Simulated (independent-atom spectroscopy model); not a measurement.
## X-ray fluorescence of BaZrN₂

Material: BaZrN₂, density 5.782 g/cm³ (from a DFT-relaxed cell). Simulated primary fluorescence of a thick homogeneous sample (Sherman equation, xraylib cascade cross sections); no secondary enhancement or detector response. Only a fixed set of main lines is modelled (Kα, Kβ; from Sc Lℓ, Lη, Lα, Lβ1-4,6,15, Lγ1-3; from Gd Mα and Mβ, which are rough), and Siegbahn partners within 80 eV are merged at their weighted mean. Lines under 1 keV or 0.3 % are left out.

Conditions: 15 keV photons, incidence 30°, take-off 60° from the surface.

```csv
energy (keV),assignment,relative intensity,depth (μm)
2.042,"Zr Lα1,2",3.2,0.95
2.124,Zr Lβ1,1.6,1.0
2.196,"Zr Lβ3,4",0.63,1.1
3.954,Ba Lℓ,2.9,2.4
4.331,Ba Lη,1.5,2.9
4.465,"Ba Lα1,2",100.0,3.1
4.827,Ba Lβ1,68.4,3.7
4.897,"Ba Lβ3,4",37.1,3.8
4.994,Ba Lβ6,1.1,4.0
5.157,"Ba Lβ2,15",21.4,4.2
5.531,Ba Lγ1,9.1,3.0
5.804,"Ba Lγ2,3",6.2,2.8
```

The depth is the 1/e sampling depth of each line in this geometry.

No peak is listed for N: its lines are not excited, lie outside the range or fall under the cut.
